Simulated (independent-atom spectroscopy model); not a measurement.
Simulated survey. Each area is atoms × Dirac-Hartree-Slater cross section × dipole angular factor (unpolarised light) × TPP-2M mean free path, with flat transmission and tabulated elemental binding energies, so there are no chemical shifts. The TPP-2M gap parameter is set to 0, which shortens the paths if the solid is an insulator. At this photon energy non-dipole terms are ignored and TPP-2M is extrapolated. Listed are full shells bound by more than 14 eV, with kinetic energy above 150 eV and area above 1 % of the strongest (a doublet is listed only if both partners pass the cuts on binding and kinetic energy, and then whole if its stronger partner passes 1 %); Auger lines and the 2s levels of N, O and F are left out, and shallow levels are bands in real solids. Conditions: photon energy 2984.3 eV, 54.7° between source and analyser; density 3.867 g/cm³.

Question: Every element of the compound shows at least one peak. Which elements are present, and in what ratio?

```tsv
binding energy (eV)	relative intensity
15.3	1.5
16.3	0.83
16.9	3.4
17.7	2.4
30.5	1.3
35.5	7.1
37.6	3.8
63.2	4.6
73.5	11.3
112.0	4.3
113.0	3.0
122.9	4.0
227.9	20.9
231.1	14.6
239.1	14.3
248.7	7.6
326.7	8.7
394.0	45.4
411.6	24.1
443.9	26.3
451.4	18.4
506.3	23.1
532.0	54.0
665.3	35.8
703.2	18.7
827.2	15.2
1804.0	61.3
1864.0	31.4
2065.0	20.1
2520.0	100.0
2625.0	44.7
```

In this model the signal per atom, relative to the largest, is 1.00 for the peak at 1804.0, 0.583 for the peak at 665.3, 0.815 for the peak at 2520.0, 0.110 for the peak at 532.0.

Answer: RbInMo₂O₈. Assignments: 15.3 Rb 4p3/2, 16.3 Rb 4p1/2, 16.9 In 4d5/2, 17.7 In 4d3/2, 30.5 Rb 4s, 35.5 Mo 4p3/2, 37.6 Mo 4p1/2, 63.2 Mo 4s, 73.5 In 4p, 112.0 Rb 3d5/2, 113.0 Rb 3d3/2, 122.9 In 4s, 227.9 Mo 3d5/2, 231.1 Mo 3d3/2, 239.1 Rb 3p3/2, 248.7 Rb 3p1/2, 326.7 Rb 3s, 394.0 Mo 3p3/2, 411.6 Mo 3p1/2, 443.9 In 3d5/2, 451.4 In 3d3/2, 506.3 Mo 3s, 532.0 O 1s, 665.3 In 3p3/2, 703.2 In 3p1/2, 827.2 In 3s, 1804.0 Rb 2p3/2, 1864.0 Rb 2p1/2, 2065.0 Rb 2s, 2520.0 Mo 2p3/2, 2625.0 Mo 2p1/2. Intensity over signal per atom gives Rb 61.3/1.00 ≈ 61, In 35.8/0.583 ≈ 61, Mo 100.0/0.815 ≈ 120, O 54.0/0.110 ≈ 490, in the ratio 1 : 1 : 2 : 8.
